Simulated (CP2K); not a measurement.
Runs of CP2K 2026.2 on ZrO2. It takes space group I4_1/amd (No. 141, tetragonal). Conventional cell: a = 4.015 Å, b = 4.015 Å, c = 10.692 Å, α = 90.00°, β = 90.00°, γ = 90.00°. Zr (site symmetry -4m2) has 6 O at 2.07 to 2.16 Å as nearest neighbours. Around O (site symmetry 2mm) lie 3 Zr at 2.07 to 2.16 Å. Measurements of this composition are mostly on another form, of space group No. 14.

```tsv
level	potentials or basis	smearing	EPS_DEFAULT	NGRIDS	points a segment of the path (NPOINTS)	bands added on the path	CUTOFF of the grids	gap on the mesh (eV)	pressure (GPa)	largest force (eV/Å)
PBEsol	POTENTIAL_UZH Zr GTH-PBE-q12, O GTH-PBE-q6; TZVP-MOLOPT-PBE-GTH basis	fermi-dirac 0.05 eV	1.0E-9	4	6	2	600 Ry	3.88	(a)	0.10
TB-mBJ	POTENTIAL_UZH Zr GTH-PBE-q12, O GTH-PBE-q6; TZVP-MOLOPT-PBE-GTH basis	fermi-dirac 0.01 eV	1.0E-10	4	10	6	850 Ry	4.11	-	-
LDA	GTH_POTENTIALS Zr GTH-PADE-q12, O GTH-PADE-q6; TZVP-MOLOPT-PBE-GTH basis	fermi-dirac 0.01 eV	1.0E-10	5	10	2	600 Ry	3.76	-6.7	(b)
r2SCAN	POTENTIAL_UZH Zr GTH-SCAN-q12, O GTH-SCAN-q6; TZVP-MOLOPT-SCAN-GTH basis	fermi-dirac 0.1 eV	1.0E-10	4	6	4	850 Ry	4.49	1.4	(c)
```

Alike in all rows: task band structure; no spin polarisation; cell as given; k mesh 9 × 9 × 9.

**Question.** Estimate the missing entries.

**Answer.** (a) -0.1; (b) 0.19; (c) 0.05.

Caveats: the basis of atomic orbitals isn't converged, which shifts pressures, moduli and gaps; the potentials were made for another functional, which shifts forces and pressure (some runs); this is a model potential without an energy functional, so only levels have meaning (some runs).

A k mesh can miss the band edges, and the runs leave out spin-orbit coupling on Zr.

Wall times with 6 atoms in the input: PBEsol band structure, 73 s; LDA band structure, 77 s; r2SCAN band structure, 3.6 min; TB-mBJ band structure, 5.6 min. They ran on 4 MPI ranks of Arm Neoverse V2. Launch command: `OMP_NUM_THREADS=1 mpirun -n 4 cp2k.psmp -i zro2_bands.inp -o zro2_bands.out`. The times give a sense of scale, and aren't a controlled comparison. The hosts were shared with other jobs.
